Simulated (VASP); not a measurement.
The system is GaAs.

```
CELL_PARAMETERS angstrom
-2.47805 2.63170 1.48483
2.47805 -2.63170 1.48483
2.47805 2.63170 -1.48483
ATOMIC_POSITIONS crystal
As 0.95242 0.95242 0.00000
Ga 0.60206 0.10206 0.50000
```

Measurements of this composition are mostly on another form, of space group No. 216.

* Program: VASP 6.6.1
* Task: single point
* Functional: r2SCAN
* Potentials or basis: VASP PAW PBE potentials, release 64 (As, Ga_d)
* Cutoff: 900 eV
* k mesh: 13 × 13 × 13
* Occupations: gaussian, width 0.05 eV
* Spin: no spin polarisation

On this cell: pressure -2.5 GPa; largest force 0.057 eV/Å; band gap on the k mesh none (metal or under the smearing width).

The same run follows on a disturbed copy (grid = ENCUT=900 k=13x13x13 ISMEAR=0 SIGMA=0.05 PREC=Accurate EDIFF=1e-08 LREAL=False ADDGRID=False LASPH=True; atoms moved at random, drawn with an rms of 0.1 Å):

```xyz
2
Lattice="-2.4781 2.6317 1.4848 2.4781 -2.6317 1.4848 2.4781 2.6317 -1.4848" Properties=species:S:1:pos:R:3 pbc="T T T"
As   -0.0711   -0.0088    2.7825
Ga    0.0747    2.6085    0.2890
```

What changes?

The energy (extrapolated to zero smearing) moves by +12.2 meV/atom; pressure -1.7 GPa; largest force 0.375 eV/Å; band gap on the k mesh none (metal or under the smearing width).

Forces in eV/Å, atoms in the order of the input:
```
As   0.369 -0.038  0.060
Ga  -0.369  0.038 -0.060
```

Stress tensor (GPa, compression positive):
```
-0.26 -0.03  1.62
-0.03 -3.60  0.00
 1.62  0.00 -1.36
```

Caveats: the PAW data sets were made with another functional, which shifts forces and pressure a little.

Of two timed runs behind this (r2SCAN single point; inputs of 2 atoms), the shorter took 22 min of wall time and the longer 70 min, on one MPI rank of Intel Xeon 6975P-C (Granite Rapids). Launch command: `mpirun -np 1 vasp_std > vasp.out`. The hosts were shared, so the times are rough.
